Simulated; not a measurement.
GaP (P6_3mc), zone-centre modes

All numbers below come from DFT PBE, scalar-relativistic, plane waves, PAW. Settings: plane waves to 420 eV, k-mesh 12×12×4 (Γ-centred), Gaussian smearing 0.05 eV. No spin polarisation.

Zero of the scan (relaxed at this level; this wurtzite form isn't the usual structure):

```
CELL_PARAMETERS angstrom
3.88110 0.00000 0.00000
-1.94055 3.36113 0.00000
0.00000 0.00000 6.39383
ATOMIC_POSITIONS crystal
Ga 0.66667 0.33333 0.49995
Ga 0.33333 0.66667 0.99995
P 0.66667 0.33333 0.87405
P 0.33333 0.66667 0.37405
```

Harmonic modes by finite displacements of 0.02 Å, without the LO–TO term.

(1) At this geometry, is the structure stable against these modes?

(2) List the wavenumbers in cm⁻¹.

Answers

(1) Yes: no mode is imaginary beyond 10 cm⁻¹, and only the three translations lie near zero.

(2) 0, 0, 0, 77, 77, 224, 336, 336, 342, 346, 346, 355.

Cost: 1 run of about 3.5 core-minutes, on Intel Xeon Processor @ 2.50GHz (Skylake/Cascade Lake) (shared hosts).